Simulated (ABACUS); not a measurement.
A run of ABACUS 3.10.1 is set up as follows.

Contents of run_abacus.py:

```python
"""ABACUS run from a structure file: ASE reads it, the script writes STRU, KPT and INPUT."""
import re
import subprocess
import spglib
from ase import Atoms
from ase.io import read
from ase.units import Bohr

atoms = read("HfS2.cif")
cell, frac, numbers = spglib.standardize_cell((atoms.cell[:], atoms.get_scaled_positions(), atoms.numbers), to_primitive=True, symprec=1e-4)
atoms = Atoms(numbers=numbers, cell=cell, scaled_positions=frac, pbc=True)  # the primitive cell
atoms = atoms[(-atoms.numbers).argsort(kind="stable")]  # ABACUS lists atoms element by element
pseudo = {'Hf': 'Hf_ONCV_PBE-1.2.upf', 'S': 'S_ONCV_PBE-1.2.upf'}
orbital = {'Hf': 'Hf_confined-atom_8au_3s2p2d2f.orb', 'S': 'S_confined-atom_7au_2s2p1d.orb'}
magmoms = None
kmesh = [6, 6, 4]
params = {
    'suffix': 'HfS2',
    'calculation': 'scf',
    'basis_type': 'lcao',
    'pseudo_dir': './',
    'orbital_dir': './',
    'symmetry': 1,
    'dft_functional': 'MGGA_X_R2SCAN+MGGA_C_R2SCAN',
    'ecutwfc': 100,
    'pseudo_rcut': 10,
    'nspin': 1,
    'nbands': 29,
    'ks_solver': 'genelpa',
    'smearing_method': 'fd',
    'smearing_sigma': 0.00367493,
    'scf_thr': 1e-07,
    'scf_nmax': 100,
    'mixing_type': 'broyden',
    'mixing_beta': 0.7,
    'cal_force': 1,
    'cal_stress': 1,
    'mixing_tau': 1,
    'out_mul': 1,
    'out_chg': 1,
}

symbols = atoms.get_chemical_symbols()
elements = list(dict.fromkeys(symbols))
lines = ["ATOMIC_SPECIES"] + [f"{e} {atoms.get_masses()[symbols.index(e)]:.4f} {pseudo[e]}" for e in elements]
if orbital:
    lines += ["", "NUMERICAL_ORBITAL"] + [orbital[e] for e in elements]
lines += ["", "LATTICE_CONSTANT", f"{1 / Bohr:.10f}", "", "LATTICE_VECTORS"]
lines += [" ".join(f"{x:.10f}" for x in v) for v in atoms.cell]
lines += ["", "ATOMIC_POSITIONS", "Direct"]
for e in elements:
    lines += ["", e, "0.0", str(symbols.count(e))]
    for i, p in enumerate(atoms.get_scaled_positions(wrap=False)):
        if symbols[i] == e:
            mag = "" if magmoms is None else " mag " + " ".join(str(x) for x in (magmoms[i] if isinstance(magmoms[i], list) else [magmoms[i]]))
            lines.append(" ".join(f"{x:.10f}" for x in p) + " 1 1 1" + mag)
open("STRU", "w").write("\n".join(lines) + "\n")
open("KPT", "w").write("K_POINTS\n0\nGamma\n%d %d %d 0 0 0\n" % tuple(kmesh))
open("INPUT", "w").write("INPUT_PARAMETERS\n" + "".join(f"{k:<20s}{v}\n" for k, v in params.items()))

done = subprocess.run(['mpirun', '-np', '4', 'abacus'])
if done.returncode:
    raise SystemExit(done.returncode)
log = open("OUT.HfS2/running_scf.log").read()
print("final energy (eV):", re.findall(r"FINAL_ETOT_IS (\S+)", log))
```

Contents of HfS2.cif:

```cif
data_HfS2
_cell_length_a 3.63966418
_cell_length_b 3.63966418
_cell_length_c 6.05556247
_cell_angle_alpha 90.00000000
_cell_angle_beta 90.00000000
_cell_angle_gamma 120.00000000
_space_group_name_H-M_alt 'P-3m1'
_space_group_name_Hall '-P 3 2"'
_space_group_IT_number 164
loop_
_space_group_symop_operation_xyz
'x,y,z'
'-x,-y,-z'
'-y,x-y,z'
'y,-x+y,-z'
'-x+y,-x,z'
'x-y,x,-z'
'y,x,-z'
'-y,-x,z'
'x-y,-y,-z'
'-x+y,y,z'
'-x,-x+y,-z'
'x,x-y,z'
loop_
_atom_site_label
_atom_site_type_symbol
_atom_site_symmetry_multiplicity
_atom_site_Wyckoff_symbol
_atom_site_fract_x
_atom_site_fract_y
_atom_site_fract_z
_atom_site_occupancy
Hf1 Hf 1 a 0.0000000000 0.0000000000 0.0000000000 1
S1 S 2 d 0.3333333333 0.6666666667 0.2360479500 1
```

Potentials or basis: SG15 ONCV 1.2 PBE, DZP LCAO (the cutoffs set its grid).

Run with:

```sh
$ OMP_NUM_THREADS=1 python run_abacus.py > log
```

Question: Predict the band gap on the k mesh.

Answer: 1.32 eV, indirect (least direct gap 2.05 eV).

Question: Predict the Mulliken charges.

Answer: Hf +0.86; S -0.43 e.

Question: Predict the largest force.

Answer: 0.099 eV/Å.

Stress tensor (GPa, compression positive):
```
-2.09  0.00  0.00
 0.00 -2.09  0.00
 0.00  0.00 -0.82
```

Caveat: the atomic orbitals were generated for these runs and aren't a published set; the potentials were made for another functional, which shifts forces and pressure; spin-orbit coupling is left out, which moves the levels of the heavy elements; the basis of atomic orbitals isn't converged, which shifts pressures, moduli and gaps.

**The experiment to reproduce.**

From “Stress-Tuned Optical Transitions in Layered 1T-MX2 (M=Hf, Zr, Sn; X=S, Se) Crystals”, 2022, pmc:9565717, for a bulk crystal of HfS2: band gap 1.96 eV (indirect).

Against the measured gap of HfS2, 1.96 eV (indirect; quoted in “Stress-Tuned Optical Transitions in Layered 1T-MX2 (M=Hf, Zr, Sn; X=S, Se) Crystals”, 2022, pmc:9565717), the calculated 1.32 eV is off by -0.64 eV. Spin-orbit coupling on Hf is left out. The value is that of r2SCAN in an atomic basis (SG15 ONCV 1.2 PBE, DZP LCAO (the cutoffs set its grid)), whose error adds to the functional's, on a finite k mesh, which can miss the band edges, without temperature or zero-point motion. The cell is a database's relaxed one, not the measured one, which moves gaps too.

Time and hardware: the r2SCAN band structure behind this (3 atoms in its input) took 35 s on 4 MPI ranks of Intel Xeon Platinum 8259CL (Skylake/Cascade Lake). The host was shared, so the time is rough.
